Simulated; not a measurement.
A crystal relaxed with r2SCAN in a plane-wave code has space group R-3m:H (No. 166) and a = 5.252 Å, c = 13.527 Å.

| atom | site | x | y | z |
| --- | --- | --- | --- | --- |
| In | 3b | 0.6667 | 0.3333 | 0.8333 |
| Co | 9e | 0.0000 | 0.5000 | 0.0000 |
| Sn | 3a | 0.0000 | 0.0000 | 0.0000 |
| Xx | 6c | 0.3333 | 0.6667 | 0.8877 |

With r2SCAN the valence top lies at L and the conduction bottom at F, 0.25 eV higher; the smallest vertical gap, at T, is 0.60 eV. With HSE06 the valence top lies at L and the conduction bottom at F, 0.72 eV higher; the smallest vertical gap, at T, is 0.83 eV. Meshes: r2SCAN 6×6×6, HSE06 4×4×4. r2SCAN's ε∞ is 36.7 along x and y, 17.8 along z.

Problem. Which element is Xx?
A. S
B. O
C. Se
D. Te

Solution. A. Xx is S: a 7-atom cell of InCo3SnS2 (R-3m) from a materials database. Around In lie 6 Co at 2.72 Å and 6 S at 3.12 Å; around Co lie 2 S at 2.15 Å and 2 Sn at 2.63 Å and 2 In at 2.72 Å; around Sn lie 6 Co at 2.63 Å and 2 S at 2.99 Å; around S lie 3 Co at 2.15 Å and 1 Sn at 2.99 Å and 3 In at 3.12 Å.

The values are computed, spin-unpolarised, and not measurements.

No spin-orbit coupling is included; it can move band edges with weight on the heavy atoms by tenths of an eV.

The meshes of the hybrids are coarse, so their gaps aren't converged to the digits shown.

Time and hardware: 8 timed runs behind this (inputs of 7 atoms) took 2.1 s to 1.9 min of wall time each (median 11 s), on 4 threads of AMD EPYC 9R45 (Zen 5). For example: r2SCAN single point, 4.2 s; r2SCAN relaxation, 16 s; HSE06 single point, 81 s. The times give a sense of scale, and aren't a controlled comparison. The hosts were shared with other jobs. The program was a development build.
